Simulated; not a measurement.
**Two runs on AgO**

The geometry is COD entry 7109246, unchecked; take it as a test cell.

First run: DFT, PBEsol, all-electron LAPW, scalar-relativistic.

Command: `dft run input.yaml --threads 1 --pin off --max-ram 2048MiB --backend cpu --events-out ev --progress --plain --runs-dir out` The run took 7.2 s on 1 thread of AMD EPYC 9R45 96-Core Processor (Zen 5) (shared host), peak memory 0.37 GiB.

```yaml
crystal:
  lattice:
    - [0.0, 2.408, 2.408]
    - [2.408, 0.0, 2.408]
    - [2.408, 2.408, 0.0]
  atoms:
    - { symbol: Ag, position: [0.0, 0.0, 0.0] }
    - { symbol: O, position: [0.75, 0.75, 0.75] }
kpoints:
  mp_grid: { grid: [9, 9, 9] }
  band_path:
    path:
      - [0.0, 0.0, 0.0]
      - [-0.5, -0.5, 0.0]
      - [-0.375, -0.375, 0.25]
      - [-0.375, 0.0, 0.375]
      - [0.0, 0.0, 0.0]
      - [0.0, 0.0, 0.5]
      - [-0.5, -0.25, 0.25]
      - [-0.5, -0.5, 0.0]
    npoints: 5
scf:
  occupations: { method: fermi_dirac, width: 0.02 }
hamiltonian:
  xc: pbesol
  pseudopotentials: { kind: all_electron, lapw: { basis_error: 0.0005 } }
output:
  forces: true
  stress: true
  eigenvalues: true
```

Result: converged; pressure 10.97 GPa; 8 SCF iterations.

A second input differs as follows:

```diff
@@ -22,4 +22,5 @@
 scf:
   occupations: { method: fermi_dirac, width: 0.02 }
+  max_iter: 50
 hamiltonian:
   xc: pbesol
@@ -29,3 +30,4 @@
   stress: true
   eigenvalues: true
+total_charge: -6
```

Question: What is wrong with it, and what does the program do?

Answer: The fault is a charge that the system can't hold (a charged periodic cell is solved on a neutralising background, which makes energy and pressure unphysical). The run converged; pressure 180.5 GPa; 9 SCF iterations. Such numbers aren't properties of the crystal. The log ends:
```
  atom   2  O     -0.00000000     0.00000000    -0.00000000
  max |Σ_I F_I| component: 2.13e-16 eV/Å
--- Stress (GPa, compression-positive) ---
      180.499619       0.000000       0.000000
        0.000000     180.499619      -0.000000
        0.000000      -0.000000     180.499619
  P = ⅓ Tr σ = 180.4996 GPa (1804.996 kbar)
--- Band table (eV; the first three rows and the last of 35) ---
  k-point 0: bands = ["-539.0452", "-539.0452", "-539.0452", "-485.1410", "-340.4409", "-340.4409", "-340.4277", "-340.4277", "-340.4277", "-78.5175", "-42.2208", "-42.2208", "-42.2208", "-5.7005", "5.7282", "5.7282", "5.7282", "8.1914", "8.1914", "10.0351", "13.9338", "13.9338", "13.9338", "23.2888", "23.2888", "23.2888", "26.8370", "28.7547", "28.7547", "28.7547"]
  k-point 1: bands = ["-539.0452", "-539.0452", "-539.0452", "-485.1410", "-340.4409", "-340.4409", "-340.4277", "-340.4277", "-340.4277", "-78.5173", "-42.2243", "-42.2213", "-42.2213", "-5.6220", "5.5437", "5.7980", "5.7980", "8.1633", "8.1633", "10.4263", "13.6908", "13.8210", "13.8210", "21.9335", "23.4544", "23.4544", "26.8896", "28.3997", "28.3997", "29.9700"]
  k-point 2: bands = ["-539.0452", "-539.0452", "-539.0452", "-485.1410", "-340.4409", "-340.4409", "-340.4277", "-340.4277", "-340.4277", "-78.5169", "-42.2333", "-42.2227", "-42.2227", "-5.4228", "5.2895", "5.9549", "5.9549", "8.1498", "8.1498", "10.8173", "13.4897", "13.4897", "13.5006", "19.9739", "23.7204", "23.7204", "26.5010", "28.1676", "28.1676", "32.6019"]
  k-point 34: bands = ["-539.0452", "-539.0452", "-539.0452", "-485.1410", "-340.4409", "-340.4409", "-340.4277", "-340.4277", "-340.4277", "-78.5154", "-42.2440", "-42.2387", "-42.2317", "-4.8493", "5.4364", "6.5526", "7.3145", "7.9699", "8.5587", "9.5476", "9.5763", "11.5571", "18.0964", "19.5189", "20.4641", "21.5232", "27.7287", "29.5060", "31.6983", "32.1766"]
```
